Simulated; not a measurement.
## Calculated ³³S nuclear quadrupole resonance for SnS

Cell: a structure deposited in the COD.

Space group Pnma (No. 62); a = 11.3200, b = 4.0500, c = 4.2420 Å.

```csv
site,Wyckoff,site symmetry,x,y,z
Sn,4c,.m.,0.1220,0.2500,0.0981
S,4c,.m.,0.8507,0.2500,0.4790
```

One atom of each set is listed.

Level of theory: DFT, PBE, plane waves and PAW, scalar-relativistic, 420 eV cutoff, Γ-centred 4×11×10 k-points, Fermi–Dirac smearing 0.02 eV.

³³S: I = 3/2, Q = -69.40 mb (year-2017 value). Static lattice, zero field.

(1) Predict the zero-field ³³S lines of each site.

Results:

(1) For I = 3/2 there is one line, ν = (|C_Q|/2)(1 + η²/3)^½.

| site | atoms | V_zz (10²¹ V/m²) | C_Q (MHz) | η | line frequencies (MHz) |
| --- | --- | --- | --- | --- | --- |
| S | 4 | -2.59 | 4.34 | 0.11 | 2.18 |

Without spin–orbit coupling (the program notes it for Sn) the gradients can shift by some per cent, and by up to a factor of two, as the program warns.

The run took 45 s of wall time (45 s of CPU time) and 0.92 GiB at its peak, on 1 thread of Intel Xeon Platinum 8488C (Sapphire Rapids) (x86_64; 16 cores open to the job, memory cap 3.0 GiB, no GPU), a shared host with a load of 0.1 a core.
